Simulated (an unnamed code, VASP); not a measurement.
Two plane-wave programs on MoP

```
Mo P
1.0
     3.22300    0.03223    0.00000
    -1.58359    2.77508    0.00000
     0.00000    0.00000    3.19100
Mo P
1 1
Direct
  0.00000 0.00000 0.00000
  0.33333 0.66667 0.50000
```

Change from the starting cell: strain = 0.02.

Alike in both runs: task single point; functional PBE; k mesh 10 × 10 × 8; occupations fermi-dirac, width 0.05 eV; no spin polarisation.

```csv
,VASP,unnamed code
version,VASP 6.6.1,unnamed code
potentials or method,"VASP PAW PBE potentials, release 64 (Mo_sv, P)",unnamed-code PAW
plane-wave cutoff (eV),520,420
valence electrons in the cell,19,19
```

The unnamed code gave:

```
gap on the k mesh at the Fermi level (eV)       : none
pressure (GPa)                                  : 2.6
largest component of the traceless stress (GPa) : 2.81
rms of the force components (eV/Å)              : 0.086
```

Task: What did VASP give for the same quantities?

Result: gap on the k mesh at the Fermi level (eV): none; pressure (GPa): 2.7; largest component of the traceless stress (GPa): 2.81; rms of the force components (eV/Å): 0.086.

Atom by atom the forces differ by 0.000 eV/Å (rms over components). A gap of «none» marks a metal or a gap that the smearing closes. The functional is the same, so the differences come from potentials, cutoffs and numerics.

Run times:

- unnamed code: 4.8 s of wall time on 2 threads of an Arm Neoverse V2, started by `dft run input.yaml --threads 2 --pin off --max-ram 5632MiB --backend cpu --events-out ev --progress --plain --runs-dir out`.

Each run was timed once on a shared host, so it is rough. A time includes anything else that the run computed. The unnamed code was a development build. These times show the scale of the cost.
